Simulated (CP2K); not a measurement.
## InCo3N in CP2K: the effect of functional

Crystal: InCo3N.

```
In Co N
1.0
     3.82710    0.00000    0.00000
     0.00000    3.82710    0.00000
     0.00000    0.00000    3.82710
In Co N
1 3 1
Direct
  0.00000 0.00000 0.00000
  0.00000 0.50000 0.50000
  0.50000 0.00000 0.50000
  0.50000 0.50000 0.00000
  0.50000 0.50000 0.50000
```

The cell comes from a database or a generator and needn't be the stable form of this composition.

Alike in all runs:

| Item | Value |
| --- | --- |
| Program | CP2K 2026.2 |
| Potentials or basis | POTENTIAL_UZH In GTH-PBE-q13, Co GTH-PBE-q17, N GTH-PBE-q5; DZVP-MOLOPT-PBE-GTH basis |
| Density cutoff | 17007 eV |
| k mesh | 7 × 7 × 7 |
| Occupations | fermi-dirac, width 0.05 eV |
| Spin | collinear spin, ferromagnetic start |
| Starting moments | [0.0, 2.0, 2.0, 2.0, 0.0] μB |

Q: One run gave: pressure 3.8 GPa; moment 3.07 μB. Which functional did it use?
A. PBEsol
B. LDA
C. WC
D. vdW-DF-cx
E. OLYP

A: E.

```tsv
functional	pressure (GPa)	moment (μB)
LDA	-9.4	2.75
PBEsol	-3.3	2.92
WC	-1.8	2.96
OLYP	3.8	3.07
vdW-DF-cx	-1.8	2.85
```

Caveats: the potentials were made for another functional, which shifts forces and pressure; the basis of atomic orbitals isn't converged, which shifts pressures, moduli and gaps.

Runs at the PBE level aren't shown here.

Wall time of the runs with 5 atoms in the input: LDA band structure, 4 min; vdW-DF-cx single point, 4.8 min; WC single point, 6.7 min; OLYP single point, 7.1 min; PBEsol band structure, 7.5 min. They ran on one thread of Arm Neoverse V1. Launch command of the longest: `OMP_NUM_THREADS=1 cp2k.psmp -i inco3n_bands.inp -o inco3n_bands.out`. This isn't a like-for-like benchmark. The hosts were shared, so the times are rough.
